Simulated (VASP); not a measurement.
Crystal: YSb.

```xyz
2
Lattice="0.0000 3.0950 3.0950 3.0950 0.0000 3.0950 3.0950 3.0950 0.0000" Properties=species:S:1:pos:R:3 pbc="T T T"
Sb    0.0000    0.0000    0.0000
Y     3.0950    3.0950    3.0950
```

| Item | Value |
| --- | --- |
| Program | VASP 6.6.1 |
| Task | relaxation of cell and atoms |
| Functional | PBEsol |
| Dispersion | D4 |
| Potentials or basis | VASP PAW PBE potentials, release 64 (Sb, Y_sv) |
| Cutoff | 600 eV |
| k mesh | 8 × 8 × 8 |
| Occupations | fermi-dirac, width 0.05 eV |
| Spin | no spin polarisation |

At the start: pressure -3.2 GPa; volume 29.65 Å³/atom.

Problem. How do energy, volume and symmetry change on relaxing?

Solution. Over 3 steps the energy falls by 16.3 meV/atom and the volume is 28.11 Å³/atom (-5.2 %); space group Fm-3m (No. 225, to 0.05 Å).

The path:
```tsv
step	energy change (eV)	largest force (eV/Å)	pressure (GPa)	volume (Å³)
1	0.0000	0.0000	-3.24	59.29
2	-0.0178	0.0000	2.52	54.29
3	-0.0325	0.0000	0.00	56.22
```

Final structure:
```
Sb Y
1.0
     0.00000    3.04065    3.04065
     3.04065    0.00000    3.04065
     3.04065    3.04065    0.00000
Sb Y
1 1
Cartesian
  0.0000 0.0000 0.0000
  3.0406 3.0406 3.0406
```

Caveat: the PAW data sets were made with another functional, which shifts forces and pressure a little; pairwise dispersion overbinds metals, which lowers pressure and volume.

Run time: the PBEsol+D4 cell relaxation behind this (2 atoms in its input) needed 2.2 min of wall time on one MPI rank of Intel Xeon Platinum 8488C (Sapphire Rapids). Command: `mpirun -np 1 vasp_std > vasp.out`. The host was shared, so the time is rough.
